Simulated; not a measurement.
# GaNi3: do energies and stresses tell the same story?

All numbers below come from an electronic-structure code, DFT PBE, scalar-relativistic, plane waves, PAW.

Plane waves to 420 eV, a k mesh through Γ of 12×12×12 on the computed 4-atom cell and Gaussian smearing (0.10 eV); collinear spin from starting moments 0 0.33 0.33 0.33 μB.

Relaxed cell: Pm-3m, a = 3.585 Å, b = 3.585 Å, c = 3.585 Å, α = 90.00°, β = 90.00°, γ = 90.00°, 4 atoms in the primitive cell. Whether it is the stable form of this composition wasn't checked.

Energies at zero smearing and pressures from the stress tensor, at volumes with shape and atoms relaxed:
```csv
V (Å³/atom),E − E(first) (meV/atom),P (GPa)
10.135,0.00,31.28
10.480,-56.41,21.30
10.826,-93.06,12.93
11.171,-113.10,5.90
11.517,-119.23,0.00
11.862,-113.68,-4.96
12.208,-98.31,-9.11
12.669,-65.30,-13.61
```

**Question.** Check P = −dE/dV between neighbouring volumes, and get the bulk modulus from the pressures alone.

**Answer.** With 1 eV/Å³ = 160.2 GPa:
| middle V (Å³/atom) | −ΔE/ΔV (GPa) | mean P (GPa) |
| --- | --- | --- |
| 10.308 | 26.159 | 26.292 |
| 10.653 | 16.992 | 17.116 |
| 10.999 | 9.297 | 9.416 |
| 11.344 | 2.843 | 2.949 |
| 11.690 | -2.577 | -2.481 |
| 12.035 | -7.125 | -7.035 |
| 12.438 | -11.482 | -11.362 |

The two differ by 0.13 GPa at most. The mean of two end pressures misses the average over a step by about ΔV² P″/12, up to 0.14 GPa here; with that taken off 0.03 GPa remains. The stress is the derivative of the free energy, not of the energy at zero smearing, and with free energies 0.00 GPa remains. Around V = 11.517 Å³/atom, the two neighbours give B = −V ΔP/ΔV = 11.517 × 10.86 / 0.691 = 181.0 GPa, against B0 = 180.1 GPa from the Birch–Murnaghan fit of the energies.

Only this magnetic start was tried.

Run times: 9 of the runs behind this (inputs of 4 atoms) needed 26 to 92 s of wall time each (median 32 s), on one thread of Intel Xeon Platinum 8259CL (Skylake/Cascade Lake). Of these: PBE single point (7 runs), 26 to 34 s each; PBE cell relaxation, 92 s. Launch command: `dft run input.yaml --threads 1 --pin off --max-ram 2560MiB --backend cpu --events-out ev --progress --plain --runs-dir out`. Each time covers all that its run computed. The hosts were shared, so the times are rough. The program was a development build.
